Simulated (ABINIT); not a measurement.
# PdPt (R-3m) in ABINIT: convergence with cutoff

Aim: find how far cutoff must go before the results for PdPt settle, at LDA. This setting moves, with any that are tied to it; all else stays.

All numbers are computed with ABINIT 10.8.3 (patched build); they aren't measurements. Logs are shortened: lines on timing, memory, paths and dates and some standing lists are left out, and cuts for length are marked. The log counts tension as positive stress, the text compression.

### 1 Starting point

Symmetry: R-3m, No. 166, trigonal system. The conventional cell has a = 2.767 Å, b = 2.767 Å, c = 13.681 Å, α = 90.00°, β = 90.00°, γ = 120.00°. Pt (site symmetry -3m) has 6 Pt at 2.77 Å and 6 Pd at 2.78 Å as nearest neighbours. Pd (site symmetry -3m) is surrounded by 6 Pd at 2.77 Å and 6 Pt at 2.78 Å.

The cell comes from a database or a generator and needn't be the stable form of this composition.

### 2 With cutoff 16.5 Ha

Input file run.abi:

```
# Pseudopotentials
pp_dirpath "./"
pseudos "Pt.upf, Pd.upf"

# Structure
acell 3*1.0 Angstrom
rprim
     1.3834012978     0.7987071117     4.5603668681
    -1.3834012978     0.7987071117     4.5603668681
     0.0000000000    -1.5974142234     4.5603668681
ntypat 2
znucl 78 46
natom 2
typat 1 2
xred
     0.5000000000     0.5000000000     0.5000000000
     0.0000000000     0.0000000000     0.0000000000

# Plane-wave basis
ecut 448.987873 eV

# k points
kptopt 1
ngkpt 7 7 7
nshiftk 1
shiftk 0.0 0.0 0.0

# Exchange and correlation
ixc 7

# Bands and occupations
nband 22
occopt 4
tsmear 0.1 eV

# SCF cycle
nstep 100
tolvrs 1.0e-10

# Output
iomode 3
prtwf 0
prtden 0
prteig 0
prtebands 0
enunit 2
```

Potentials or basis: PseudoDojo NC SR LDA v0.4.1 standard.

Started as:

```sh
$ abinit run.abi > log 2>&1
```

Run time: 69 s. Hardware: 1 thread of Arm Neoverse V1, shared host; peak memory 0.07 GiB.

It converged, with:

```
Free energy                                           : -7204.1466 eV
Band gap on the k mesh                                : none (metal or under the smearing width)
Valence electrons inside the program's atomic spheres : Pt 14.47; Pd 15.11
```

### 3 With cutoff 20.5 Ha

Changes to run.abi since step 2:

```diff
@@ -19,3 +19,3 @@
 # Plane-wave basis
-ecut 448.987873 eV
+ecut 557.833418 eV
```

Potentials or basis: PseudoDojo NC SR LDA v0.4.1 standard.

Started as:

```sh
$ abinit run.abi > log 2>&1
```

Wall time 99 s (1 thread of Arm Neoverse V1, shared host); peak memory 0.08 GiB.

It converged, with:

* Free energy: -7219.6869 eV
* Band gap on the k mesh: none (metal or under the smearing width)
* Valence electrons inside the program's atomic spheres: Pt 14.46; Pd 15.20

### 4 With cutoff 24.5 Ha

Changes to run.abi since step 3:

```diff
@@ -19,3 +19,3 @@
 # Plane-wave basis
-ecut 557.833418 eV
+ecut 666.678963 eV
```

Started as:

```sh
$ abinit run.abi > log 2>&1
```

Run time: 2.1 min. Hardware: 1 thread of Arm Neoverse V1, shared host; peak memory 0.09 GiB.

The run converged. Its results:

| Quantity | Value |
| --- | --- |
| Free energy | -7225.8173 eV |
| Band gap on the k mesh | none (metal or under the smearing width) |
| Valence electrons inside the program's atomic spheres | Pt 14.44; Pd 15.24 |

### 5 With cutoff 28.5 Ha

Changes to run.abi since step 4:

```diff
@@ -19,3 +19,3 @@
 # Plane-wave basis
-ecut 666.678963 eV
+ecut 775.524508 eV
```

Started as:

```sh
$ abinit run.abi > log 2>&1
```

Run time: 2.2 min. Hardware: 1 thread of Arm Neoverse V1, shared host; peak memory 0.09 GiB.

It converged, with:

```
Free energy                                           : -7227.9507 eV
Band gap on the k mesh                                : none (metal or under the smearing width)
Valence electrons inside the program's atomic spheres : Pt 14.43; Pd 15.24
```

### 6 With cutoff 35 Ha

Changes to run.abi since step 5:

```diff
@@ -19,3 +19,3 @@
 # Plane-wave basis
-ecut 775.524508 eV
+ecut 952.398519 eV
```

Potentials or basis: PseudoDojo NC SR LDA v0.4.1 standard.

Started as:

```sh
$ abinit run.abi > log 2>&1
```

It took 3.2 min on 1 thread of Arm Neoverse V1, shared host; peak memory 0.11 GiB.

The run converged. Its results:

- Free energy: -7228.6699 eV
- Band gap on the k mesh: none (metal or under the smearing width)
- Valence electrons inside the program's atomic spheres: Pt 14.45; Pd 15.23

### 7 With cutoff 41 Ha

Changes to run.abi since step 6:

```diff
@@ -19,3 +19,3 @@
 # Plane-wave basis
-ecut 952.398519 eV
+ecut 1115.666836 eV
```

Started as:

```sh
$ abinit run.abi > log 2>&1
```

It took 4.2 min on 1 thread of Arm Neoverse V1, shared host; peak memory 0.13 GiB.

Results (log left out):

```yaml
Free_energy: -7228.7126 eV
Pressure: -11.7 GPa
Band_gap_on_the_k_mesh: none (metal or under the smearing width)
Valence_electrons_inside_the_program's_atomic_spheres: Pt 14.44; Pd 15.23
```

### 8 With cutoff 47 Ha

Changes to run.abi since step 7:

```diff
@@ -19,3 +19,3 @@
 # Plane-wave basis
-ecut 1115.666836 eV
+ecut 1278.935154 eV
```

Started as:

```sh
$ abinit run.abi > log 2>&1
```

It took 5.2 min on 1 thread of Arm Neoverse V1, shared host; peak memory 0.15 GiB.

It converged, with:

```yaml
Free_energy: -7228.7134 eV
Pressure: -11.7 GPa
Band_gap_on_the_k_mesh: none (metal or under the smearing width)
Valence_electrons_inside_the_program's_atomic_spheres: Pt 14.44; Pd 15.23
```

### 9 With cutoff 55.5 Ha

Changes to run.abi since step 8:

```diff
@@ -19,3 +19,3 @@
 # Plane-wave basis
-ecut 1278.935154 eV
+ecut 1510.231937 eV
```

Potentials or basis: PseudoDojo NC SR LDA v0.4.1 standard.

Started as:

```sh
$ abinit run.abi > log 2>&1
```

Run time: 6.3 min. Hardware: 1 thread of Arm Neoverse V1, shared host; peak memory 0.18 GiB.

Results (log left out):

| Quantity | Value |
| --- | --- |
| Free energy | -7228.7148 eV |
| Pressure | -11.7 GPa |
| Band gap on the k mesh | none (metal or under the smearing width) |
| Valence electrons inside the program's atomic spheres | Pt 14.45; Pd 15.23 |

### 10 With cutoff 65.5 Ha

Changes to run.abi since step 9:

```diff
@@ -19,3 +19,3 @@
 # Plane-wave basis
-ecut 1510.231937 eV
+ecut 1782.345799 eV
```

Potentials or basis: PseudoDojo NC SR LDA v0.4.1 standard.

Started as:

```sh
$ abinit run.abi > log 2>&1
```

run.abo:

```text
.Version 10.8.3 of ABINIT
 Symmetries : space group R-3 m (#166); Bravais hR (rhombohedral)
================================================================================
 Values of the parameters that define the memory need of the present run
     intxc =       0    ionmov =       0      iscf =       7    lmnmax =       8
     lnmax =       8     mgfft =      72  mpssoang =       4    mqgrid =    3001
     natom =       2  nloc_mem =       1    nspden =       1   nspinor =       1
    nsppol =       1      nsym =      12    n1xccc =    2501    ntypat =       2
    occopt =       4   xclevel =       1
       mpw =        5227          nfft =      373248          nkpt =          44
================================================================================
================================================================================

--------------------------------------------------------------------------------
------------- Echo of variables that govern the present computation ------------
--------------------------------------------------------------------------------
 -outvars: echo values of preprocessed input variables --------
            acell      1.8897261259E+00  1.8897261259E+00  1.8897261259E+00 Bohr
              amu      1.95080000E+02  1.06420000E+02
             ecut      6.55000000E+01 Hartree
           enunit           2
              ixc           7
         kptrlatt        7    0    0      0    7    0      0    0    7
          kptrlen      3.65994941E+01
            natom           2
            nband          22
            ngfft          72      72      72
             nkpt          44
            nstep         100
             nsym          12
           ntypat           2
           occopt           4
           prtden           0
        prtebands           0
           prteig           0
            prtwf           0
            rprim      1.3834012978E+00  7.9870711170E-01  4.5603668681E+00
                      -1.3834012978E+00  7.9870711170E-01  4.5603668681E+00
                       0.0000000000E+00 -1.5974142234E+00  4.5603668681E+00
          spgroup         166
           tolvrs      1.00000000E-10
           tsmear      3.67493222E-03 Hartree
            typat      1  2
           xangst      0.0000000000E+00  0.0000000000E+00  6.8405503021E+00
                       0.0000000000E+00  0.0000000000E+00  0.0000000000E+00
            xcart      0.0000000000E+00  0.0000000000E+00  1.2926766622E+01
                       0.0000000000E+00  0.0000000000E+00  0.0000000000E+00
             xred      5.0000000000E-01  5.0000000000E-01  5.0000000000E-01
                       0.0000000000E+00  0.0000000000E+00  0.0000000000E+00
            znucl       78.00000   46.00000

================================================================================

 chkinp: Checking input parameters for consistency.

================================================================================
[... 102 lines left out ...]
 ----iterations are completed or convergence reached----

 Mean square residual over all n,k,spin=   77.576E-09; max=  37.199E-06
 reduced coordinates (array xred) for    2 atoms
       0.500000000000      0.500000000000      0.500000000000
       0.000000000000      0.000000000000      0.000000000000
 rms dE/dt=  0.0000E+00; max dE/dt=  0.0000E+00; dE/dt below (all hartree)
    1       0.000000000000      0.000000000000      0.000000000000
    2       0.000000000000      0.000000000000      0.000000000000

 cartesian coordinates (angstrom) at end:
    1      0.00000000000000     0.00000000000000     6.84055030215000
    2      0.00000000000000     0.00000000000000     0.00000000000000

 cartesian forces (hartree/bohr) at end:
    1     -0.00000000000000    -0.00000000000000    -0.00000000000000
    2     -0.00000000000000    -0.00000000000000    -0.00000000000000
 frms,max,avg= 0.0000000E+00 0.0000000E+00   0.000E+00  0.000E+00  0.000E+00 h/b

 cartesian forces (eV/Angstrom) at end:
    1     -0.00000000000000    -0.00000000000000    -0.00000000000000
    2     -0.00000000000000    -0.00000000000000    -0.00000000000000
 frms,max,avg= 0.0000000E+00 0.0000000E+00   0.000E+00  0.000E+00  0.000E+00 e/A
 length scales=  1.889726125908  1.889726125908  1.889726125908 bohr
              =  1.000000000000  1.000000000000  1.000000000000 angstroms
 Fermi (or HOMO) energy (hartree) =   0.51267   Average Vxc (hartree)=  -0.53063
 Eigenvalues (hartree) for nkpt=  44  k points:
 kpt#   1, nband= 22, wtk=  0.00292, kpt=  0.0000  0.0000  0.0000 (reduced coord)
  -3.11341   -2.57431   -1.42048   -1.41941   -1.41941   -1.31920   -1.31089   -1.31089
   0.18109    0.28763    0.37940    0.37940    0.39199    0.40178    0.40178    0.46128
   0.46128    0.51190    0.51190    0.51790    0.74507    1.06544
      occupation numbers for kpt#   1
   2.00000    2.00000    2.00000    2.00000    2.00000    2.00000    2.00000    2.00000
   2.00000    2.00000    2.00000    2.00000    2.00000    2.00000    2.00000    2.00000
   2.00000    1.20788    1.20788    0.00216    0.00000    0.00000
 prteigrs : prtvol=0 or 1, do not print more k-points.

 Fermi (or HOMO) energy (eV) =  13.95054   Average Vxc (eV)= -14.43919
 Eigenvalues (   eV  ) for nkpt=  44  k points:
 kpt#   1, nband= 22, wtk=  0.00292, kpt=  0.0000  0.0000  0.0000 (reduced coord)
 -84.72028  -70.05060  -38.65316  -38.62416  -38.62416  -35.89729  -35.67102  -35.67102
   4.92760    7.82685   10.32394   10.32394   10.66655   10.93303   10.93303   12.55218
  12.55218   13.92956   13.92956   14.09271   20.27437   28.99223
 prteigrs : prtvol=0 or 1, do not print more k-points.

--- !EnergyTerms
iteration_state     : {dtset: 1, }
comment             : Components of total free energy in Hartree
kinetic             :  8.26831089802381E+01
hartree             :  4.52229391086682E+01
xc                  : -4.41541381796501E+01
Ewald energy        : -2.00275702006030E+02
psp_core            :  9.31813506946794E+00
local_psp           : -1.67192765317362E+02
non_local_psp       :  8.74803655831885E+00
internal            : -2.65650385786350E+02
'-kT*entropy'       : -3.71845546809253E-06
total_energy        : -2.65650389504805E+02
total_energy_eV     : -7.22871535521055E+03
band_energy         : -1.98463377776973E+01
...

 Cartesian components of stress tensor (hartree/bohr^3)
  sigma(1 1)=  4.04132202E-04  sigma(3 2)=  0.00000000E+00
  sigma(2 2)=  4.04132200E-04  sigma(3 1)=  0.00000000E+00
  sigma(3 3)=  3.81224649E-04  sigma(2 1)=  0.00000000E+00

-Cartesian components of stress tensor (GPa)         [Pressure= -1.1665E+01 GPa]
- sigma(1 1)=  1.18899799E+01  sigma(3 2)=  0.00000000E+00
- sigma(2 2)=  1.18899798E+01  sigma(3 1)=  0.00000000E+00
- sigma(3 3)=  1.12160164E+01  sigma(2 1)=  0.00000000E+00

== END DATASET(S) ==============================================================
================================================================================

 -outvars: echo values of variables after computation  --------
            acell      1.8897261259E+00  1.8897261259E+00  1.8897261259E+00 Bohr
           etotal     -2.6565038950E+02
            fcart     -0.0000000000E+00 -0.0000000000E+00 -0.0000000000E+00
                      -0.0000000000E+00 -0.0000000000E+00 -0.0000000000E+00
            rprim      1.3834012978E+00  7.9870711170E-01  4.5603668681E+00
                      -1.3834012978E+00  7.9870711170E-01  4.5603668681E+00
                       0.0000000000E+00 -1.5974142234E+00  4.5603668681E+00
           strten      4.0413220176E-04  4.0413219969E-04  3.8122464944E-04
                       0.0000000000E+00  0.0000000000E+00  0.0000000000E+00
           xangst      0.0000000000E+00  0.0000000000E+00  6.8405503021E+00
                       0.0000000000E+00  0.0000000000E+00  0.0000000000E+00
             xred      5.0000000000E-01  5.0000000000E-01  5.0000000000E-01
                       0.0000000000E+00  0.0000000000E+00  0.0000000000E+00
 Calculation completed.
```

It took 9.9 min on 1 thread of Arm Neoverse V1, shared host; peak memory 0.22 GiB.

What came out:

| Quantity | Value |
| --- | --- |
| Free energy | -7228.7154 eV |
| Pressure | -11.7 GPa |
| Band gap on the k mesh | none (metal or under the smearing width) |
| Valence electrons inside the program's atomic spheres | Pt 14.45; Pd 15.24 |

### 11 Result

| cutoff | energy less the tightest run (meV/atom) | SCF cycles | CPU time (s) | peak memory (GiB) |
| --- | --- | --- | --- | --- |
| 16.5 Ha | 12284.36 | 16 | 69 | 0.07 |
| 20.5 Ha | 4514.24 | 17 | 99 | 0.08 |
| 24.5 Ha | 1449.04 | 14 | 120 | 0.09 |
| 28.5 Ha | 382.34 | 14 | 130 | 0.09 |
| 35 Ha | 22.74 | 14 | 190 | 0.11 |
| 41 Ha | 1.40 | 14 | 250 | 0.13 |
| 47 Ha | 0.96 | 14 | 310 | 0.15 |
| 55.5 Ha | 0.26 | 14 | 380 | 0.18 |
| 65.5 Ha | 0.00 | 14 | 600 | 0.22 |

Against the tightest run, the energy stays within 1 meV/atom from 47 Ha on. The tightest run that finished is the yardstick and may itself not be fully converged.

Caveats: all runs use coarse meshes.
